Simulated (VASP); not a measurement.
LuBi2ClO4 under changes of volume

One of the cells (16.504 Å³/atom); the others are scaled copies at fixed shape and fractional positions:

```
Bi Lu Cl O
1.0
     3.84852    0.00000    0.00000
     0.00000    3.84852    0.00000
     0.00000    0.00000    8.91465
Bi Lu Cl O
2 1 1 4
Direct
  0.50000 0.50000 0.28070
  0.50000 0.50000 0.71930
  0.00000 0.00000 0.00000
  0.00000 0.00000 0.50000
  0.00000 0.50000 0.15200
  0.50000 0.00000 0.15200
  0.00000 0.50000 0.84800
  0.50000 0.00000 0.84800
```

* Program: VASP 6.6.1
* Functional: PBEsol
* Potentials or basis: VASP PAW PBE potentials, release 64 (Bi_d, Lu, Cl, O)
* Cutoff: 520 eV
* k mesh: 7 × 7 × 3
* Occupations: fermi-dirac, width 0.05 eV
* Spin: no spin polarisation

```csv
volume (Å³/atom),energy over the lowest point (meV/atom),pressure (GPa),gap on the mesh (eV),largest force (eV/Å)
15.210,20.35,8.0,1.40,0.946
15.534,?,?,?,?
15.857,0.00,1.9,1.30,0.212
16.504,1.98,-3.1,1.19,0.415
16.828,9.95,-5.2,1.14,0.693
17.152,21.93,-7.0,1.09,0.951
```

What does the run at 15.534 Å³/atom give?

Energy over the lowest point 7.07 meV/atom; pressure 4.8 GPa; gap on the mesh 1.35 eV; largest force 0.565 eV/Å.

Worked out: A Birch-Murnaghan fit of order 3 (a polynomial in V^(-2/3)) to the other rows has its minimum at 16.11 Å³/atom with B0 = V·E''(V) = 126 GPa and B' = 4.5 at fixed shape and positions, which overstates the stiffness. It gives 7.05 meV/atom at 15.534 Å³/atom, against the run's 7.07, and -dE/dV = 5.0 GPa, against 4.8. A straight line through the other rows of the gap, of slope -2.6 eV per unit of ln V, gives 1.35 eV, against the run's 1.35.

Energies are extrapolated to zero smearing.

Caveats: the PAW data sets were made with another functional, which shifts forces and pressure a little; spin-orbit coupling is left out, which as a rule narrows the gap of such compounds by several tenths of an eV; an odd mesh through Γ misses points on the zone boundary, where band edges often lie.

Timing: 6 timed runs behind this (PBEsol equation of state; inputs of 8 atoms) took 76 s to 2.3 min of wall time each (median 97 s), on 2 MPI ranks of Intel Xeon Platinum 8488C (Sapphire Rapids). Launch command: `mpirun -np 2 vasp_std > vasp.out`. The hosts were shared, so the times are rough.
